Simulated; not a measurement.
# Cr across functionals

```xyz
1
Lattice="-1.4420 1.4420 1.4420 1.4420 -1.4420 1.4420 1.4420 1.4420 -1.4420" Properties=species:S:1:pos:R:3 pbc="T T T"
Cr    0.0000    0.0000    0.0000
```

The cell comes from COD entry 5000220, which wasn't checked; take it as a given geometry.

One fixed cell is solved with several functionals by LAPW (all electrons), scalar-relativistically. A positive pressure means that the functional wants a larger cell.

Sampling and basis: a Γ-centred 16×16×16 k mesh, Fermi–Dirac smearing of 0.03 eV, basis error target 0.5 meV/atom, spin-polarised from start moments Cr 3 μB (the moments died away, and the run ended non-magnetic).

**Question.** Order the settings by the pressure that they give at this fixed cell, lowest first.
A. LDA
B. PBEsol
C. PBE
D. r²SCAN

**Answer.** A (-24.5 GPa), B (-17.77 GPa), D (-14.33 GPa), C (-9.06 GPa).

```csv
setting,P (GPa),"lowest spin-up level at Γ above −25 eV, from the valence-band top or, without a gap, the Fermi level (eV)"
PBE,-9.06,-7.73
LDA,-24.48,-7.65
PBEsol,-17.77,-7.75
r²SCAN,-14.33,-8.26
```

Cost: 4 timed runs behind this took 16 to 34 s of wall time each, on one thread (processor not recorded). The program was a development build.
